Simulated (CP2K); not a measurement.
Crystal: TiSi.

```
Ti Si
1.0
     2.78977    0.00000    0.00000
    -0.42506    2.75720    0.00000
     0.00000    0.00000    3.80393
Ti Si
1 1
Direct
  0.50000 0.50000 0.00000
  0.00000 0.00000 0.50000
```

The cell comes from a database or a generator and needn't be the stable form of this composition.

Base run:

- Program: CP2K 2026.2
- Functional: PBE
- Potentials or basis: POTENTIAL_UZH Ti GTH-PBE-q12, Si GTH-PBE-q4; ccGRB-D basis
- Density cutoff: 6123 eV
- k mesh: 10 × 10 × 7
- Occupations: fermi-dirac, width 0.05 eV
- Spin: no spin polarisation

Its results: band gap on the k mesh none (metal or under the smearing width); pressure 1.8 GPa.

Q: The run is repeated on the same cell with these changes: potentials or basis from POTENTIAL_UZH Ti GTH-PBE-q12, Si GTH-PBE-q4; ccGRB-D basis to POTENTIAL_UZH Ti GTH-PBE-q12, Si GTH-PBE-q4; TZV2P-MOLOPT-PBE-GTH basis; basis sets from Ti ccGRB-D-q12, Si ccGRB-D-q4 to Ti TZV2P-MOLOPT-PBE-GTH-q12, Si TZV2P-MOLOPT-PBE-GTH-q4. What comes out?

A: Band gap on the k mesh none (metal or under the smearing width); pressure -0.1 GPa.

Caveats: the basis of atomic orbitals isn't converged, which shifts pressures, moduli and gaps.

Timing: of two timed runs behind this (PBE single point; inputs of 2 atoms), the shorter took 44 s of wall time and the longer 2.7 min, on one thread of Arm Neoverse V2. Launch command: `OMP_NUM_THREADS=1 cp2k.psmp -i tisi_scf.inp -o tisi_scf.out`. The hosts were shared, so the times are rough.
